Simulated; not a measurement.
CuO (Tenorite):

```
CELL_PARAMETERS angstrom
2.34185 -1.71130 0.00000
2.34185 1.71130 0.00000
-0.85003 0.00000 5.05787
ATOMIC_POSITIONS crystal
Cu 0.50000 0.00000 0.50000
Cu 0.00000 0.50000 0.00000
O 0.41840 0.58160 0.75000
O 0.58160 0.41840 0.25000
```

- Program: an electronic-structure code
- Task: relaxation of cell and atoms
- Functional: exchange-only PBE
- Potentials or basis: built-in PAW
- Cutoff: 420 eV (not typed: the program's choice for these potentials)
- k mesh: 10 × 10 × 5
- Occupations: fermi-dirac, width 0.05 eV
- Spin: no spin polarisation

At the start: volume 10.13 Å³/atom.

How do energy, volume and symmetry change on relaxing?

It ends after 21 steps and the volume is 12.77 Å³/atom (+26.0 %); space group P4_2/mmc (No. 131, to 0.05 Å).

The path:
| step | energy change (eV) | largest force (eV/Å) | volume (Å³) |
| --- | --- | --- | --- |
| 1 | 0.0000 | 0.0804 | 40.54 |
| 2 | -0.4003 | 0.1842 | 43.97 |
| 3 | -0.5722 | 0.1813 | 47.41 |
| 4 | -0.5989 | 0.0265 | 48.60 |
| 5 | -0.6016 | 0.0075 | 48.48 |
| 6 | -0.6041 | 0.0044 | 48.38 |
| 7 | -0.6040 | 0.0007 | 48.41 |
| 8 | -0.7392 | 0.0019 | 48.41 |
| 9 | -0.7926 | 0.0059 | 49.67 |
| 10 | -0.8140 | 0.0240 | 50.69 |
| 11 | -0.8161 | 0.0005 | 50.58 |
| 12 | -0.8157 | 0.0005 | 50.65 |
| 13 | -0.8470 | 0.0002 | 50.65 |
| 14 | -0.8545 | 0.0004 | 50.95 |
| 15 | -0.8553 | 0.0000 | 51.04 |
| 16 | -0.8554 | 0.0001 | 51.03 |
| 17 | -0.8591 | 0.0002 | 51.03 |
| 18 | -0.8596 | 0.0002 | 51.07 |
| 19 | -0.8599 | 0.0002 | 51.07 |
| 20 | -0.8599 | 0.0004 | 51.08 |
| 21 | -0.8599 | 0.0004 | 51.08 |

Final structure:
```
CELL_PARAMETERS angstrom
2.18520 -2.18911 0.17246
2.18520 2.18911 0.17246
-0.42069 0.00000 5.30597
ATOMIC_POSITIONS crystal
Cu 0.50000 0.00000 0.50000
Cu 0.00000 0.50000 0.00000
O 0.49997 0.50003 0.75000
O 0.50003 0.49997 0.25000
```

Caveat: the volume moved by over 15 %; the plane-wave basis is chosen anew once the cell has moved, so the energies of steps on either side of that aren't comparable; the pressure holds a Pulay correction of +0.7 GPa for the finite cutoff; the volume moved by +26 % from the deposited cell, more than functionals usually miss; the run has no spin polarisation; the PAW data sets come from PBE, with cores solved anew for the run's functional, which leaves a small shift of forces and pressure.

Cost: the run behind this (4 atoms in its input) took 1.8 min (wall time) on 2 threads of Arm Neoverse V1, with a peak memory of 0.45 GiB. Launch command: `dft run input.yaml --threads 2 --pin off --max-ram 5120MiB --backend cpu --events-out ev --progress --plain --runs-dir out`. The host was shared with other jobs. The program was a development build.
